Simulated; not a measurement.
Crystal: CuAu3.

```
CELL_PARAMETERS angstrom
-1.99063 1.99063 4.08210
1.99063 -1.99063 4.08210
1.99063 1.99063 -4.08210
ATOMIC_POSITIONS crystal
Au 0.50000 0.50000 0.00000
Au 0.25000 0.75000 0.50000
Au 0.75000 0.25000 0.50000
Cu 0.00000 0.00000 0.00000
```

The cell comes from a database or a generator and needn't be the stable form of this composition.

Base run:

| Quantity | Value |
| --- | --- |
| Program | unnamed code |
| Functional | LDA |
| Potentials or basis | all-electron LAPW, scalar-relativistic |
| Cutoff | 244 eV |
| Density cutoff | 974 eV |
| Basis error allowed | 0.002 eV/atom |
| k mesh | 9 × 9 × 9 |
| Occupations | fermi-dirac, width 0.05 eV |
| Spin | no spin polarisation |

Its results: pressure -9.3 GPa.

Task: After a change of settings the same cell gave: pressure -0.4 GPa. Which change was it?
A. functional from LDA to PBEsol; basis error allowed from 0.002 eV/atom to 0.001 eV/atom
B. functional from LDA to r2SCAN
C. functional from LDA to PBEsol

Result: B.

Not every run made on this cell is shown here.

Cost: 4 timed runs behind this (inputs of 4 atoms) needed 60 s to 2 min of wall time each, on 2 threads of AMD EPYC 7R43 (Zen 3) or Intel Xeon at 2.5 GHz (Skylake/Cascade Lake). The hosts were shared with other jobs. The program was a development build.
